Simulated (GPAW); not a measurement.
The system is Sb.

```xyz
1
Lattice="0.0000 2.3712 2.3712 2.3712 0.0000 2.3712 2.3712 2.3712 0.0000" Properties=species:S:1:pos:R:3 pbc="T T T"
Sb    0.0000    0.0000    0.0000
```

This isn't the form of Sb at room conditions, which is rhombohedral.

* Program: GPAW 26.7.0
* Task: relaxation of cell and atoms
* Functional: revPBE
* Potentials or basis: the program's PAW data sets (release 1.2.1) made for this functional
* Cutoff: 600 eV
* Basis: pw
* k mesh: 8 × 8 × 8
* Occupations: fermi-dirac, width 0.05 eV
* Spin: no spin polarisation

At the start: pressure 3.2 GPa; volume 26.67 Å³/atom.

Problem. How do energy, volume and symmetry change on relaxing?

Solution. Over 3 steps the energy falls by 13.7 meV/atom and the volume is 27.96 Å³/atom (+4.9 %); space group Fm-3m (No. 225, to 0.05 Å).

The path:
| step | energy change (eV) | largest force (eV/Å) | pressure (GPa) | volume (Å³) |
| --- | --- | --- | --- | --- |
| 1 | 0.0000 | 0.0000 | 3.17 | 26.67 |
| 2 | -0.0096 | 0.0000 | 1.62 | 27.28 |
| 3 | -0.0137 | 0.0000 | 0.08 | 27.96 |

Final structure:
```yaml
crystal:
  lattice:
    - [0.00000, 2.40902, 2.40902]
    - [2.40902, 0.00000, 2.40902]
    - [2.40902, 2.40902, 0.00000]
  atoms:
    - { symbol: Sb, position: [0.00000, 0.00000, 0.00000] }
```

Caveat: the real-space grid changes only in steps as the cell moves.

The revPBE cell relaxation behind this took 28 s (wall time) on one thread of Arm Neoverse N1. The host was shared with other jobs, which can slow a run.
